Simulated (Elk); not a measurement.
**Eigenvalues along a path: LuBi, speed of light × 0.85**

```
Lu Bi
1.0
     0.00000    3.10197    3.10197
     3.10197    0.00000    3.10197
     3.10197    3.10197    0.00000
Lu Bi
1 1
Direct
  0.50000 0.50000 0.50000
  0.00000 0.00000 0.00000
```

The cell is Materials Project entry mp-568059, used as a structure alone.

All numbers are PBE results (scalar-relativistic) from Elk 11.2.3 (with local patches), with a Γ-centred 9×9×9 k mesh, Fermi–Dirac smearing of 0.054 eV, R·Kmax = 7.5, lmax = 8, sphere radii Lu 2.78, Bi 2.78 bohr, no spin polarisation. Methods: all-electron APW+lo with Dirac cores.

This run: speed of light scaled by 0.85.

The speed of light is scaled for the sake of the experiment; factors under 1 make relativity stronger than in nature.

Spin–orbit coupling is left out of the bands (the Dirac cores keep it), which matters for the heavy atoms. Elk's basis wasn't converged run by run.

Path points, in fractions of the reciprocal vectors: Γ (0.000, 0.000, 0.000), X (0.500, 0.000, 0.500), U (0.625, 0.250, 0.625), K (0.375, 0.375, 0.750), L (0.500, 0.500, 0.500), W (0.500, 0.250, 0.750). The distance column jumps between branches of the path. Levels in eV from the Fermi level; bands 5 to 26, counted from the lowest band of the run. The gap is zero.

```
# k(1/Å) point b5 b6 b7 b8 b9 b10 b11 b12 b13 b14 b15 b16 b17 b18 b19 b20 b21 b22 b23 b24 b25 b26
0.000 Γ -20.61 -20.61 -20.54 -20.54 -20.54 -13.39 -4.18 -4.18 -4.18 -4.15 -4.13 -4.13 -4.13 0.11 0.77 0.77 0.77 1.21 1.21 1.21 2.07 2.07
0.145 - -20.61 -20.61 -20.54 -20.54 -20.54 -13.34 -4.18 -4.18 -4.18 -4.15 -4.13 -4.13 -4.13 -0.96 0.31 0.31 1.09 1.12 1.75 1.75 2.10 3.09
0.289 - -20.61 -20.60 -20.54 -20.54 -20.54 -13.20 -4.19 -4.18 -4.18 -4.15 -4.13 -4.13 -4.13 -2.17 -0.20 -0.20 0.79 1.32 2.20 2.49 2.49 5.04
0.434 - -20.60 -20.60 -20.55 -20.53 -20.53 -13.01 -4.19 -4.17 -4.17 -4.15 -4.13 -4.13 -4.13 -3.07 -0.58 -0.58 0.44 1.51 2.36 3.13 3.13 5.99
0.579 - -20.60 -20.60 -20.55 -20.53 -20.53 -12.81 -4.18 -4.17 -4.17 -4.14 -4.13 -4.13 -4.13 -3.58 -0.84 -0.84 0.11 1.58 2.54 3.54 3.54 4.73
0.723 - -20.60 -20.60 -20.55 -20.52 -20.52 -12.67 -4.17 -4.17 -4.15 -4.14 -4.14 -4.13 -4.13 -3.74 -0.99 -0.99 -0.15 1.29 2.72 3.68 3.68 4.06
0.868 - -20.61 -20.59 -20.55 -20.51 -20.51 -12.58 -4.17 -4.17 -4.14 -4.14 -4.13 -4.13 -4.13 -3.63 -1.06 -1.06 -0.31 0.71 2.86 3.66 3.66 3.98
1.013 X -20.62 -20.59 -20.55 -20.51 -20.51 -12.55 -4.17 -4.17 -4.14 -4.14 -4.13 -4.13 -4.13 -3.53 -1.08 -1.08 -0.37 0.41 2.91 3.64 3.64 4.02
1.132 - -20.62 -20.59 -20.55 -20.51 -20.51 -12.54 -4.17 -4.17 -4.14 -4.14 -4.13 -4.13 -4.13 -3.50 -1.75 -1.15 -0.12 0.98 3.06 3.58 3.64 4.01
1.251 - -20.61 -20.59 -20.55 -20.51 -20.51 -12.51 -4.18 -4.16 -4.14 -4.14 -4.13 -4.13 -4.13 -3.40 -2.65 -1.32 0.18 2.00 3.42 3.48 3.63 4.02
1.371 U -20.61 -20.59 -20.54 -20.52 -20.52 -12.47 -4.19 -4.15 -4.14 -4.14 -4.13 -4.13 -4.13 -3.41 -3.23 -1.52 0.59 2.76 3.17 3.61 4.08 4.18
1.991 K -20.61 -20.59 -20.54 -20.52 -20.52 -12.47 -4.19 -4.15 -4.14 -4.14 -4.13 -4.13 -4.13 -3.41 -3.23 -1.52 0.59 2.76 3.17 3.61 4.08 4.18
2.125 - -20.60 -20.58 -20.53 -20.52 -20.52 -12.45 -4.26 -4.15 -4.14 -4.14 -4.13 -4.13 -4.13 -3.96 -2.95 -1.69 1.20 2.84 2.97 3.55 4.49 4.90
2.260 - -20.60 -20.58 -20.53 -20.53 -20.52 -12.50 -4.43 -4.15 -4.14 -4.14 -4.13 -4.13 -4.13 -4.06 -2.59 -1.74 1.88 2.48 2.90 3.42 4.29 5.79
2.394 - -20.60 -20.58 -20.54 -20.53 -20.53 -12.63 -4.41 -4.16 -4.14 -4.14 -4.14 -4.13 -4.13 -3.99 -2.14 -1.64 2.13 2.18 2.96 3.20 4.01 6.71
2.528 - -20.60 -20.59 -20.54 -20.53 -20.53 -12.82 -4.28 -4.16 -4.15 -4.14 -4.14 -4.13 -4.13 -3.67 -1.61 -1.38 1.82 1.96 2.68 2.89 4.57 6.23
2.662 - -20.60 -20.60 -20.54 -20.54 -20.54 -13.03 -4.22 -4.17 -4.16 -4.15 -4.13 -4.13 -4.13 -2.98 -1.01 -0.95 1.55 1.60 2.28 2.51 4.89 4.94
2.797 - -20.60 -20.60 -20.54 -20.54 -20.54 -13.22 -4.20 -4.18 -4.17 -4.15 -4.13 -4.13 -4.13 -2.01 -0.37 -0.36 1.25 1.36 2.00 2.09 3.72 3.83
2.931 - -20.61 -20.61 -20.54 -20.54 -20.54 -13.35 -4.18 -4.18 -4.18 -4.15 -4.13 -4.13 -4.13 -0.85 0.30 0.31 0.99 1.25 1.61 1.73 2.52 2.66
3.065 Γ -20.61 -20.61 -20.54 -20.54 -20.54 -13.39 -4.18 -4.18 -4.18 -4.15 -4.13 -4.13 -4.13 0.11 0.77 0.77 0.77 1.21 1.21 1.21 2.07 2.07
3.211 - -20.61 -20.61 -20.54 -20.54 -20.54 -13.34 -4.19 -4.18 -4.18 -4.15 -4.13 -4.13 -4.13 -0.96 0.26 0.26 0.90 1.38 1.38 2.20 2.58 2.58
3.358 - -20.60 -20.60 -20.54 -20.54 -20.54 -13.19 -4.20 -4.17 -4.17 -4.15 -4.13 -4.13 -4.12 -2.24 -0.44 -0.44 0.94 1.61 1.61 3.56 3.56 3.62
3.504 - -20.60 -20.60 -20.54 -20.53 -20.53 -12.97 -4.25 -4.16 -4.16 -4.14 -4.13 -4.13 -4.13 -3.35 -1.04 -1.04 1.07 1.94 1.94 4.59 4.59 4.61
3.650 - -20.59 -20.59 -20.54 -20.53 -20.53 -12.73 -4.53 -4.15 -4.15 -4.15 -4.14 -4.14 -4.13 -4.00 -1.49 -1.49 1.34 2.34 2.34 4.17 5.49 5.49
3.796 - -20.58 -20.58 -20.54 -20.53 -20.53 -12.53 -5.01 -4.14 -4.14 -4.14 -4.13 -4.13 -4.13 -4.11 -1.77 -1.77 1.79 2.72 2.72 3.26 5.88 5.88
3.942 L -20.58 -20.58 -20.53 -20.53 -20.53 -12.46 -5.21 -4.15 -4.14 -4.14 -4.13 -4.13 -4.13 -4.12 -1.86 -1.86 2.40 2.47 2.89 2.89 5.85 5.85
4.062 - -20.58 -20.58 -20.53 -20.53 -20.52 -12.46 -5.14 -4.14 -4.14 -4.14 -4.13 -4.13 -4.13 -4.12 -1.95 -1.84 2.37 2.37 2.89 3.07 5.59 5.69
4.181 - -20.59 -20.58 -20.53 -20.53 -20.52 -12.45 -4.92 -4.14 -4.14 -4.13 -4.13 -4.13 -4.13 -4.12 -2.17 -1.82 2.07 2.33 2.95 3.43 5.05 5.43
4.300 - -20.60 -20.58 -20.53 -20.53 -20.52 -12.45 -4.59 -4.14 -4.14 -4.14 -4.13 -4.13 -4.12 -4.11 -2.43 -1.85 1.74 2.32 3.04 3.74 4.42 5.37
4.420 - -20.60 -20.58 -20.53 -20.53 -20.52 -12.45 -4.26 -4.15 -4.15 -4.14 -4.13 -4.13 -4.12 -3.97 -2.67 -2.04 1.58 2.33 3.03 3.81 3.86 5.65
4.539 - -20.61 -20.58 -20.53 -20.53 -20.51 -12.45 -4.19 -4.15 -4.15 -4.14 -4.13 -4.13 -4.12 -3.50 -2.83 -2.42 1.68 2.35 2.69 3.65 3.75 6.04
4.658 W -20.61 -20.59 -20.54 -20.54 -20.51 -12.45 -4.18 -4.15 -4.15 -4.14 -4.14 -4.13 -4.12 -3.00 -2.88 -2.88 1.87 2.35 2.35 3.63 3.71 6.22
4.785 - -20.61 -20.58 -20.54 -20.52 -20.51 -12.46 -4.18 -4.16 -4.14 -4.14 -4.13 -4.13 -4.13 -3.18 -2.82 -2.50 1.63 1.80 2.94 3.64 3.72 5.23
4.912 - -20.61 -20.59 -20.55 -20.52 -20.51 -12.50 -4.17 -4.17 -4.14 -4.14 -4.13 -4.13 -4.13 -3.38 -2.31 -2.02 0.85 1.53 3.35 3.60 3.64 4.19
5.038 - -20.62 -20.59 -20.55 -20.51 -20.51 -12.54 -4.17 -4.17 -4.14 -4.14 -4.13 -4.13 -4.13 -3.49 -1.59 -1.48 0.11 0.93 3.10 3.57 3.64 4.01
5.165 X -20.62 -20.59 -20.55 -20.51 -20.51 -12.55 -4.17 -4.17 -4.14 -4.14 -4.13 -4.13 -4.13 -3.53 -1.08 -1.08 -0.37 0.41 2.91 3.64 3.64 4.02
```

The Elk run behind this (2 atoms in its input) took 35 s of wall time on one thread of Intel Xeon Platinum 8488C (Sapphire Rapids). Command: `OMP_NUM_THREADS=1 elk`. The host was shared with other jobs, which can slow a run.
